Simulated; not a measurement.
# GeF2: stable or not

It was reached by relaxing an invented guess, and it needn't be the stable form of this composition.

All numbers below come from an electronic-structure code, DFT PBE, scalar-relativistic, plane waves, PAW. Settings of the last relaxation (3-atom cell): 420 eV, 6×6×6 k points, Gaussian smearing of 0.02 eV, no spin polarisation.

```cif
data_structure
_symmetry_space_group_name_H-M 'Fm-3m'
_symmetry_Int_Tables_number 225
_cell_length_a 5.5408
_cell_length_b 5.5408
_cell_length_c 5.5408
_cell_angle_alpha 90.000
_cell_angle_beta 90.000
_cell_angle_gamma 90.000
_cell_volume 170.10
loop_
_atom_site_label
_atom_site_type_symbol
_atom_site_symmetry_multiplicity
_atom_site_Wyckoff_symbol
_atom_site_fract_x
_atom_site_fract_y
_atom_site_fract_z
_atom_site_occupancy
Ge1 Ge 4 b 0.50000 0.00000 0.00000 1
F1 F 8 c 0.25000 0.75000 0.75000 1
```

The zero of energy is the elements' standard structures at the same level (F₂ as a molecule); no fitted shifts are applied.

Task: These tests were run: energy against the elements; phonons on a 2×2×2 q mesh. What do they show?

Result:

| test | result |
| --- | --- |
| energy against the elements | −1.902 eV/atom |
| phonons on a 2×2×2 q mesh | imaginary modes down to 129i cm⁻¹ |

It fails one test: phonons on a 2×2×2 q mesh. So it isn't even a local minimum.

The run for the phonons used a 6×6×6 k mesh. Another cell of GeF2 relaxed alike, in P2_12_12_1 (a cell as deposited in COD), lies 192 meV/atom lower, so this cell isn't the stable form at this level.

Wall time of the runs, where recorded: PBE single point (3 atoms), 1.9 s; PBE cell relaxation (3 runs, 3 to 12 atoms), 10 s to 8.5 min each; PBE phonon run, 2.2 min. They ran on one thread of Intel Xeon Platinum 8259CL (Skylake/Cascade Lake). Launch command: `dft run input.yaml --threads 1 --pin off --max-ram 2560MiB --backend cpu --events-out ev --progress --plain --runs-dir out`. Each time covers all that its run computed. The hosts were shared, and the program was a development build.
